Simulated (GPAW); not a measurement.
# TiS2 (P-3m1) in GPAW: settings compared

The runs below take TiS2 through band structure, with PBE, LDA, BLYP.

Everything below comes from runs of GPAW 26.7.0. Logs are shortened: lines on timing, memory, paths and dates and some standing lists are left out, and cuts for length are marked. The log counts tension as positive stress, the text compression.

## 1. Starting point

The structure is trigonal, space group P-3m1 (No. 164). Conventional cell: a = 3.412 Å, b = 3.412 Å, c = 5.695 Å, α = 90.00°, β = 90.00°, γ = 120.00°. Ti (site symmetry -3m) is surrounded by 6 S at 2.43 Å. S (site symmetry 3m) is surrounded by 3 Ti at 2.43 Å.

## 2. Band structure, PBE

File run.py:

```python
from ase import Atoms
from ase.dft.bandgap import bandgap
from ase.io import write
from ase.units import GPa
from gpaw import GPAW, PW

atoms = Atoms(['Ti', 'S', 'S'],
              cell=[[3.412, 0.0, 0.0],
                    [-1.706, 2.9548786777, 0.0],
                    [0.0, 0.0, 5.695]],
              scaled_positions=[[0.0, 0.0, 0.0],
                                [0.6666666667, 0.3333333333, 0.75],
                                [0.3333333333, 0.6666666667, 0.25]],
              pbc=True)

calc = GPAW(mode=PW(600),
            xc='PBE',
            kpts={'size': (9, 9, 5), 'gamma': True},
            occupations={'name': 'fermi-dirac', 'width': 0.05},
            nbands=24,
            convergence={'density': 1e-05, 'energy': 1e-05},
            maxiter=150,
            txt='gpaw.txt')
atoms.calc = calc
energy = atoms.get_potential_energy()
forces = atoms.get_forces()
stress = atoms.get_stress()
calc.write('gs.gpw')
write('result.traj', atoms)
print(f'Energy: {energy:.6f} eV')
print('Forces (eV/A):')
print(forces.round(4))
print('Stress (GPa):', (stress / GPa).round(3))
print('Fermi level:', round(calc.get_fermi_level(), 4), 'eV')
print(f'Gap: {bandgap(calc)[0]:.4f} eV, direct: {bandgap(calc, direct=True)[0]:.4f} eV')

path = atoms.cell.bandpath('GMKGALHA,LM,KH', npoints=60, eps=1e-4)
bs_calc = calc.fixed_density(kpts=path, symmetry='off', nbands=37,
                             convergence={'bands': 'CBM+6.0', 'eigenstates': 1e-6}, txt='bands.txt')
bs = bs_calc.band_structure()
bs.write('bs.json')
print(f'Gap on the path: {bandgap(bs_calc)[0]:.4f} eV')
```

Potentials or basis: GPAW PAW data sets (gpaw-data 1.2.1), pw.

Command:

```sh
$ OMP_NUM_THREADS=1 python run.py
```

gpaw.txt:

```text
__  _  _
 | _ |_)|_||  |
 |__||  | ||/\| - 26.7.0

Input parameters:
  mode=PW(ecut=600.0),
  convergence={'density': 1e-05, 'energy': 1e-05},
  kpts=MonkhorstPack(size=(9, 9, 5), gamma=True),
  maxiter=150,
  nbands=24,
  occupations=Occupations(name='fermi-dirac', width=0.05),
  xc=XC(name='PBE')

Diagonalizing LCAO Hamiltonian
Converting LCAO to pw mode

            S

         S

       Ti

Atoms  # Å, Bohr magnetons
|   | symbol |         x |        y |        z |    initial magnetic moments |
|---|--------|-----------|----------|----------|-----------------------------|
| 0 |     Ti |  0.000000 | 0.000000 | 0.000000 | ( 0.0000,  0.0000,  0.0000) |
| 1 |      S |  1.706000 | 0.984960 | 4.271250 | ( 0.0000,  0.0000,  0.0000) |
| 2 |      S | -0.000000 | 1.969919 | 1.423750 | ( 0.0000,  0.0000,  0.0000) |

Unit cell  # Å
| periodic |         x |        y |        z |  lengths |     angles |
|----------|-----------|----------|----------|----------|------------|
|      yes |  3.412000 | 0.000000 | 0.000000 | 3.412000 |  90.000000 |
|      yes | -1.706000 | 2.954879 | 0.000000 | 3.412000 |  90.000000 |
|      yes |  0.000000 | 0.000000 | 5.695000 | 5.695000 | 120.000000 |

Number of symmetries: 12
Symmetry operations  # r_c * U_cc + t_c -> r_c
|    | kind |            matrix            |
|----|------|------------------------------|
|  0 |  σ   |  1, 1, 0,  0,-1, 0,  0, 0, 1 |
|  1 |  S6  |  1, 1, 0, -1, 0, 0,  0, 0,-1 |
|  2 |  E   |  1, 0, 0,  0, 1, 0,  0, 0, 1 |
|  3 |  C2  |  1, 0, 0, -1,-1, 0,  0, 0,-1 |
|  4 |  C2  |  0, 1, 0,  1, 0, 0,  0, 0,-1 |
|  5 |  C3  |  0, 1, 0, -1,-1, 0,  0, 0, 1 |
|  6 |  S6  |  0,-1, 0,  1, 1, 0,  0, 0,-1 |
|  7 |  σ   |  0,-1, 0, -1, 0, 0,  0, 0, 1 |
|  8 |  σ   | -1, 0, 0,  1, 1, 0,  0, 0, 1 |
|  9 |  i   | -1, 0, 0,  0,-1, 0,  0, 0,-1 |
| 10 |  C3  | -1,-1, 0,  1, 0, 0,  0, 0, 1 |
| 11 |  C2  | -1,-1, 0,  0, 1, 0,  0, 0,-1 |

BZ-sampling:
  Number of BZ points: 405
  Number of IBZ points: 50

  Monkhorst-Pack size: [9, 9, 5]
  Monkhorst-Pack shift: [0, 0, 0]

K-points  # in reciprocal-cell coordinates
|     |                                coordinates |     weight |
|-----|--------------------------------------------|------------|
|   0 | (  0.00000000,   0.00000000,   0.00000000) | 0.00246914 |
|   1 | (  0.00000000,   0.00000000,   0.20000000) | 0.00493827 |
|   2 | (  0.00000000,   0.00000000,   0.40000000) | 0.00493827 |
|   3 | (  0.11111111,   0.00000000,  -0.40000000) | 0.01481481 |
|   4 | (  0.11111111,   0.00000000,  -0.20000000) | 0.01481481 |
|   5 | (  0.11111111,   0.00000000,   0.00000000) | 0.01481481 |
|   6 | (  0.11111111,   0.00000000,   0.20000000) | 0.01481481 |
|   7 | (  0.11111111,   0.00000000,   0.40000000) | 0.01481481 |
|   8 | (  0.22222222,  -0.11111111,   0.00000000) | 0.01481481 |
|   9 | (  0.22222222,  -0.11111111,   0.20000000) | 0.02962963 |
| ... |                                            |            |
|  49 | (  0.44444444,   0.44444444,   0.40000000) | 0.02962963 |

Plane wave coefficients: 1943
Cutoff: 600.0 eV

Spin-components: 1 (collinear spins)
Bands:           24
Projectors:      16
Spin-degeneracy: 2
Datatype:        complex128

Parallelization:
  kpt:    1
  domain: 1
  band:   1

Density:
  Valence electrons: 24.0
  Components: 1
  Grid points: [20 20 35]
  Charge: 0.0  # |e|

Potential:
  Grid points: [20 20 35]

species:
  Ti:
    name:    Titanium
    Z:       22.0
    valence: 12
    core:    10
    charge:  0.0  # [|e|]
    compensation charges:
      type: gauss
      rc: 0.38  # [Å]
      lmax: 2
    cutoffs:
      filter: 2.23  # [Å]
      core: 1.02  # [Å]
    projectors
    | kind |    occ | energy [eV] | rcut [Å] |
    |------|--------|-------------|----------|
    |   3s |  2.000 |     -62.623 |    1.270 |
    |   4s |  2.000 |      -4.466 |    1.270 |
    |   3p |  6.000 |     -38.862 |    1.058 |
    |   4p |  0.000 |      -1.466 |    1.058 |
    |   3d |  2.000 |      -4.258 |    1.058 |
    |    d |        |      22.953 |    1.058 |

    Using partial waves for Ti as LCAO basis

  S:
    name:    Sulfur
    Z:       16.0
    valence: 6
    core:    10
    charge:  0.0  # [|e|]
    compensation charges:
      type: gauss
      rc: 0.24  # [Å]
      lmax: 2
    cutoffs:
      filter: 1.77  # [Å]
      core: 1.66  # [Å]
    projectors
    | kind |    occ | energy [eV] | rcut [Å] |
    |------|--------|-------------|----------|
    |   3s |  2.000 |     -17.254 |    0.974 |
    |   3p |  4.000 |      -7.008 |    0.979 |
    |    s |        |       9.957 |    0.974 |
    |    p |        |      20.203 |    0.979 |
    |    d |        |       0.000 |    0.900 |

    Using partial waves for S as LCAO basis

Reference energy: -44939.254077  # eV

eigensolver:
  PPCG
  Converge bands: occupied
  niter=2

density mixing:
  MSR1-Mixer
  Pratt-step length: 0.05
  Maximum mixing coefficient: 0.75
  Old densities: 10
  SVD Regularization: 0.005
  Good broyden scale: 1.0
  Trust region scale: 1.0
  Backstep threshold: 4.0
  History deletion threshold: 6.0
  Fourier metric: weight=20.0, sigma=0.015

occupation numbers:
  Fermi-Dirac:
    width: 0.0500  # eV

poisson solver:
  ecut: 4800.0  # eV

xc functional:
  name: PBE with 2 nearest neighbor stencil

convergence criteria:
- Maximum integral of absolute [dens]ity change: 1e-05 electrons / valence electron
- Maximum [total energy] change in last 3 cyles: 1e-05 eV / valence electron
- Maximum integral of absolute [eigenst]ate change: 4e-08 eV^2 / valence electron
maximum number of iterations: 150

SCF iterations
|iter     | |      energy | eigst |  dens |
|---------|-|-------------|-------|-------|
|iter:   1| |  -19.530509 | +0.10 |       |
|iter:   2| |  -19.262537 | -2.01 | -1.04 |
|iter:   3| |  -18.705256 | -1.52 | -1.11 |
|iter:   4| |  -18.713844 | -2.88 | -1.55 |
|iter:   5| |  -18.727212 | -3.21 | -1.79 |
|iter:   6| |  -18.719396 | -3.55 | -2.01 |
|iter:   7| |  -18.718964 | -4.89 | -2.72 |
|iter:   8| |  -18.718981 | -6.09 | -3.47 |
|iter:   9| |  -18.718978c| -7.55c| -4.14 |
|iter:  10| |  -18.718979c| -7.83c| -4.79 |
|iter:  11| |  -18.718979c| -8.32c| -5.48c|

Converged in 11 steps
Energy contributions relative to reference atoms: (reference = -44939.254077)

Energy contributions:
  Kinetic:          19.296451
  Coulomb:         -21.933092
  Zero:              0.274394
  External:          0.000000
  Xc:              -16.354224
  Entropy:          -0.005017
  Spinorbit:         0.000000
  ----------------------------
  Free energy:     -18.721487
  Extrapolated:    -18.718979

dipole moment: (-5.456391, -9.450747, -18.214623)  # |e|*Ang

Fermi level: 5.862
Eigenvalues  # (at kpt = [0.000, 0.000, 0.000])
| band index |      eig [eV] | occ [0-2] |
|------------|---------------|-----------|
|          0 |       -51.787 |     2.000 |
|        ... |               |           |
|          2 |       -27.979 |     2.000 |
|          3 |       -27.979 |     2.000 |
|          4 |        -7.897 |     2.000 |
|          5 |        -6.220 |     2.000 |
|          6 |         0.530 |     2.000 |
|          7 |         3.092 |     2.000 |
[... 8 lines left out ...]
|         16 |         9.298 |     0.000 |
|         17 |        11.909 |     0.000 |
|        ... |               |           |
|         23 |        18.262 |     0.000 |

No gap
No difference between direct/indirect transitions

Forces  # eV/Ang
|       x |        y |        z |
|---------|----------|----------|
| 0.00000 |  0.00000 |  0.00000 |  # Ti   0
| 0.00000 | -0.00000 |  0.09587 |  # S    1
| 0.00000 |  0.00000 | -0.09587 |  # S    2

Stress tensor  # eV/Ang^3
|         x |         y |         z |
|-----------|-----------|-----------|
| -0.000442 |  0.000000 |  0.000000 |
|  0.000000 | -0.000442 |  0.000000 |
|  0.000000 |  0.000000 | -0.006423 |

# Writing to gs.gpw (mode='')
```

It took 77 s on 1 thread of Arm Neoverse V1, shared host; peak memory 0.32 GiB.

Results:

```
Free energy             : -18.7215 eV
Pressure                : 0.4 GPa
Largest force           : 0.096 eV/Å
Band gap along the path : none (metal or under the smearing width)
```

Forces on the atoms (eV/Å):
```
Ti   0.000  0.000  0.000
S    0.000  0.000  0.096
S    0.000  0.000 -0.096
```

Stress tensor (GPa, compression positive):
```
0.07 0.00 0.00
0.00 0.07 0.00
0.00 0.00 1.03
```

Levels at the corners of the path, in eV from the Fermi level:
| point | band 10 | band 11 | band 12 | band 13 | band 14 | band 15 |
| --- | --- | --- | --- | --- | --- | --- |
| Γ | -0.03 | 0.06 | 0.06 | 0.49 | 0.49 | 0.91 |
| M | -2.65 | -2.63 | -1.59 | 0.22 | 1.52 | 1.92 |
| K | -2.64 | -2.64 | -2.34 | 1.15 | 1.78 | 1.78 |
| Γ | -0.03 | 0.06 | 0.06 | 0.49 | 0.49 | 0.91 |
| A | -2.45 | -0.11 | -0.11 | 0.47 | 0.47 | 1.49 |
| L | -2.80 | -1.26 | -1.26 | -0.05 | 1.51 | 1.89 |
| H | -3.03 | -2.20 | -2.20 | 1.17 | 1.46 | 1.46 |
| A | -2.45 | -0.11 | -0.11 | 0.47 | 0.47 | 1.49 |
| L | -2.80 | -1.26 | -1.26 | -0.05 | 1.51 | 1.89 |
| M | -2.65 | -2.63 | -1.59 | 0.22 | 1.52 | 1.92 |
| K | -2.64 | -2.64 | -2.34 | 1.15 | 1.78 | 1.78 |
| H | -3.03 | -2.20 | -2.20 | 1.17 | 1.46 | 1.46 |

## 3. Band structure, LDA

run.py: that of step 2 with these lines changed.

```diff
@@ -1,4 +1,3 @@
-from ase import Atoms
 from ase.dft.bandgap import bandgap
-from ase.io import write
+from ase.io import read, write
 from ase.units import GPa
@@ -6,13 +5,6 @@
 
-atoms = Atoms(['Ti', 'S', 'S'],
-              cell=[[3.412, 0.0, 0.0],
-                    [-1.706, 2.9548786777, 0.0],
-                    [0.0, 0.0, 5.695]],
-              scaled_positions=[[0.0, 0.0, 0.0],
-                                [0.6666666667, 0.3333333333, 0.75],
-                                [0.3333333333, 0.6666666667, 0.25]],
-              pbc=True)
+atoms = read('POSCAR')
 
 calc = GPAW(mode=PW(600),
-            xc='PBE',
+            xc='LDA',
             kpts={'size': (9, 9, 5), 'gamma': True},
@@ -36,3 +28,3 @@
 
-path = atoms.cell.bandpath('GMKGALHA,LM,KH', npoints=60, eps=1e-4)
+path = atoms.cell.bandpath('GMKGALHA,LM,KH', npoints=100, eps=1e-4)
 bs_calc = calc.fixed_density(kpts=path, symmetry='off', nbands=37,
```

File POSCAR:

```
TiS2
1.0
    3.4120000000      0.0000000000      0.0000000000
   -1.7060000000      2.9548786777      0.0000000000
    0.0000000000      0.0000000000      5.6950000000
Ti S
1 2
Direct
    0.0000000000      0.0000000000      0.0000000000
    0.6666666667      0.3333333333      0.7500000000
    0.3333333333      0.6666666667      0.2500000000
```

Potentials or basis: the program's PAW data sets (release 1.2.1) made for this functional, pw.

Command:

```sh
$ OMP_NUM_THREADS=1 python run.py
```

Wall time 95 s (1 thread of Arm Neoverse V1, shared host); peak memory 0.38 GiB.

It converged, with:

```yaml
Free_energy: -20.8475 eV
Pressure: -6.3 GPa
Largest_force: 0.390 eV/Å
Band_gap_along_the_path: none (metal or under the smearing width)
```

Forces in eV/Å, atoms in the order of the input:
```
Ti   0.000  0.000  0.000
S    0.000  0.000  0.390
S    0.000  0.000 -0.390
```

Stress tensor (GPa, compression positive):
```
-6.75  0.00  0.00
 0.00 -6.75  0.00
 0.00  0.00 -5.31
```

Levels at the corners of the path, in eV from the Fermi level:
```tsv
point	band 10	band 11	band 12	band 13	band 14	band 15
Γ	0.01	0.11	0.11	0.46	0.46	0.85
M	-2.64	-2.59	-1.55	0.18	1.49	1.89
K	-2.61	-2.61	-2.31	1.11	1.76	1.76
Γ	0.01	0.11	0.11	0.46	0.46	0.85
A	-2.48	-0.07	-0.07	0.44	0.44	1.47
L	-2.78	-1.21	-1.21	-0.10	1.49	1.86
H	-3.03	-2.16	-2.16	1.13	1.42	1.42
A	-2.48	-0.07	-0.07	0.44	0.44	1.47
L	-2.78	-1.21	-1.21	-0.10	1.49	1.86
M	-2.64	-2.59	-1.55	0.18	1.49	1.89
K	-2.61	-2.61	-2.31	1.11	1.76	1.76
H	-3.03	-2.16	-2.16	1.13	1.42	1.42
```

## 4. Band structure, BLYP

run.py: that of step 3 with these lines changed.

```diff
@@ -3,3 +3,5 @@
 from ase.units import GPa
-from gpaw import GPAW, PW
+from gpaw import GPAW, PW, setup_paths
+
+setup_paths.insert(0, '.')
 
@@ -8,3 +10,3 @@
 calc = GPAW(mode=PW(600),
-            xc='LDA',
+            xc='BLYP',
             kpts={'size': (9, 9, 5), 'gamma': True},
@@ -13,2 +15,3 @@
             convergence={'density': 1e-05, 'energy': 1e-05},
+            eigensolver='davidson',
             maxiter=150,
@@ -28,3 +31,3 @@
 
-path = atoms.cell.bandpath('GMKGALHA,LM,KH', npoints=100, eps=1e-4)
+path = atoms.cell.bandpath('GMKGALHA,LM,KH', npoints=80, eps=1e-4)
 bs_calc = calc.fixed_density(kpts=path, symmetry='off', nbands=37,
```

POSCAR is that of step 3.

Potentials or basis: PAW data sets generated in the run's folder for this functional, pw.

Command:

```sh
$ gpaw-setup -f BLYP S Ti
$ OMP_NUM_THREADS=1 python run.py
```

It took 78 s on 1 thread of Arm Neoverse V1, shared host; peak memory 0.34 GiB.

Results (log left out):

```
Free energy             : -16.7668 eV
Pressure                : 5.0 GPa
Largest force           : 0.041 eV/Å
Band gap along the path : none (metal or under the smearing width)
```

Forces on the atoms (eV/Å):
```
Ti   0.000  0.000  0.000
S    0.000  0.000 -0.041
S    0.000  0.000  0.041
```

Stress tensor (GPa, compression positive):
```
5.27 0.00 0.00
0.00 5.27 0.00
0.00 0.00 4.45
```

Levels at the corners of the path, in eV from the Fermi level:
| point | band 8 | band 9 | band 10 | band 11 | band 12 | band 13 | band 14 | band 15 | band 16 | band 17 |
| --- | --- | --- | --- | --- | --- | --- | --- | --- | --- | --- |
| Γ | -2.78 | -2.78 | -0.05 | 0.04 | 0.04 | 0.47 | 0.47 | 0.89 | 3.36 | 3.36 |
| M | -3.62 | -2.87 | -2.65 | -2.60 | -1.57 | 0.22 | 1.45 | 1.87 | 3.60 | 3.73 |
| K | -4.01 | -4.01 | -2.60 | -2.60 | -2.29 | 1.13 | 1.72 | 1.72 | 2.88 | 2.88 |
| Γ | -2.78 | -2.78 | -0.05 | 0.04 | 0.04 | 0.47 | 0.47 | 0.89 | 3.36 | 3.36 |
| A | -2.74 | -2.74 | -2.43 | -0.14 | -0.14 | 0.45 | 0.45 | 1.48 | 3.66 | 3.66 |
| L | -4.37 | -2.83 | -2.80 | -1.24 | -1.23 | -0.03 | 1.45 | 1.83 | 3.27 | 4.12 |
| H | -4.28 | -3.75 | -2.97 | -2.21 | -2.21 | 1.15 | 1.43 | 1.43 | 3.55 | 3.55 |
| A | -2.74 | -2.74 | -2.43 | -0.14 | -0.14 | 0.45 | 0.45 | 1.48 | 3.66 | 3.66 |
| L | -4.37 | -2.83 | -2.80 | -1.24 | -1.23 | -0.03 | 1.45 | 1.83 | 3.27 | 4.12 |
| M | -3.62 | -2.87 | -2.65 | -2.60 | -1.57 | 0.22 | 1.45 | 1.87 | 3.60 | 3.73 |
| K | -4.01 | -4.01 | -2.60 | -2.60 | -2.29 | 1.13 | 1.72 | 1.72 | 2.88 | 2.88 |
| H | -4.28 | -3.75 | -2.97 | -2.21 | -2.21 | 1.15 | 1.43 | 1.43 | 3.55 | 3.55 |

## 5. Overview

```tsv
level	potentials or basis	band points	eigensolver	pressure (GPa)	largest force (eV/Å)
PBE	GPAW PAW data sets (gpaw-data 1.2.1), pw	60	-	0.4	0.10
LDA	the program's PAW data sets (release 1.2.1) made for this functional, pw	100	-	-6.3	0.39
BLYP	PAW data sets generated in the run's folder for this functional, pw	80	davidson	5.0	0.04
```

Alike in all rows: task band structure; no spin polarisation; cell as given; k mesh 9 × 9 × 5; cutoff (eV) 600; smearing fermi-dirac 0.05 eV.

Absolute energies hang on the potentials; compare differences alone.
